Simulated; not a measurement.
Single points with r2SCAN, PAW, spin-restricted, at the geometries given.

Problem. Rank them by the largest positive Bader charge, smallest first.
A.
ThTe (500 eV, 9×9×9 mesh on the cell that ran, as a rule the primitive one, fermi-dirac 0.1 eV)
Space group Pm-3m (No. 221). a = 3.812 Å, b = 3.812 Å, c = 3.812 Å, α = 90.00°, β = 90.00°, γ = 90.00°
```tsv
atom	site	symmetry	x	y	z
Th	1b	m-3m	0.5000	0.5000	0.5000
Te	1a	m-3m	0.0000	0.0000	0.0000
```
B.
Rb2S3 (500 eV, 4×4×4 mesh on the cell that ran, as a rule the primitive one, fermi-dirac 0.1 eV)
```
S Rb
1.0
     3.73264    5.15456    0.00000
     3.73264   -5.15456    0.00000
     0.00000    0.00000   -7.71966
S Rb
6 4
Direct
  0.06290 0.38550 0.15080
  0.93710 0.61450 0.65080
  0.61450 0.93710 0.15080
  0.38550 0.06290 0.65080
  0.79470 0.20530 0.00000
  0.20530 0.79470 0.50000
  0.57000 0.43000 0.31670
  0.43000 0.57000 0.81670
  0.10490 0.89510 0.03910
  0.89510 0.10490 0.53910
```
C.
ThSi2Pt2 (500 eV, 9×9×9 mesh on the cell that ran, as a rule the primitive one, methfessel-paxton 0.1493 eV)
```cif
data_structure
_symmetry_space_group_name_H-M 'I4/mmm'
_symmetry_Int_Tables_number 139
_cell_length_a 4.2990
_cell_length_b 4.2990
_cell_length_c 9.8854
_cell_angle_alpha 90.000
_cell_angle_beta 90.000
_cell_angle_gamma 90.000
_cell_volume 182.70
loop_
_atom_site_label
_atom_site_type_symbol
_atom_site_symmetry_multiplicity
_atom_site_Wyckoff_symbol
_atom_site_fract_x
_atom_site_fract_y
_atom_site_fract_z
_atom_site_occupancy
Si1 Si 4 e 0.50000 0.50000 0.87500 1
Pt1 Pt 4 d 0.50000 0.00000 0.75000 1
Th1 Th 2 a 0.00000 0.00000 0.00000 1
```

Solution. B (+0.82 e), A (+1.20 e), C (+1.97 e).

Origins: Rb2S3, a database entry at a rescaled volume; ThSi2Pt2, a database entry at a rescaled volume; ThTe, a database entry at a rescaled volume.

Run times: 3 timed runs behind this (inputs of 2 to 10 atoms) took 17 s to 2.9 min of wall time each, on one thread (processor not recorded). The program was a development build.
